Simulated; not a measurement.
**NbRu: moving Nb off its site**

NbRu, P4/mmm, a = 3.000 Å, c = 3.380 Å (as given, not relaxed at this level: 4.6 GPa). The structure is a COD entry; whether it is the stable form wasn't checked. The program: PBEsol, PAW, 420 eV, Γ-centred 16×16×14 mesh on 2 atoms, Gaussian smearing 0.15 eV; no spin polarisation.

```xyz
2
Lattice="3.0000 0.0000 0.0000 0.0000 3.0000 0.0000 0.0000 0.0000 3.3800" Properties=species:S:1:pos:R:3 pbc="T T T"
Nb    0.0000    0.0000    0.0000
Ru    1.5000    1.5000    1.6900
```

Atom 1 (Nb) moves by x along the unit vector (0.577, 0.577, 0.577), with its periodic images; all else is held. y is the free energy of the cell over the start, F the force along the path summed over the moved atoms. Symmetry makes y even in x.

```tsv
x (Å)	y (meV)	F (eV/Å)
-0.1000	?	?
-0.0500	5.70	0.23
0.0000	0.00	0.00
0.0125	0.35	-0.06
0.0250	1.42	-0.11
0.0375	3.20	-0.17
0.0625	8.95	-0.29
0.0750	12.95	-0.35
0.0875	17.72	-0.41
```

Task: Fit y = c2 x² + c4 x⁴ to the energies of the other rows, give the force constant, and predict energy and force of the missing row.

Result: Least squares on the rows shown. y = 2266.0 x² + 6349.1 x⁴. The force constant is 2 c2 = 4.53 eV/Å², for the cell as given, at 4.6 GPa (for all images moving together, not for a lone atom). The force −dy/dx at the missing row is 0.48 eV/Å (computed 0.48). At x = -0.1000 the fit asked for gives 23.29 meV. The run gave 23.29 meV, the same to the digits shown.

Timing: 9 of the runs behind this (PBEsol single point; inputs of 2 atoms) took 11 to 49 s of wall time each (median 36 s), on one thread of Arm Neoverse V2. Launch command: `dft run input.yaml --threads 1 --pin off --max-ram 2560MiB --backend cpu --events-out ev --progress --plain --runs-dir out`. The hosts were shared, and the program was a development build.
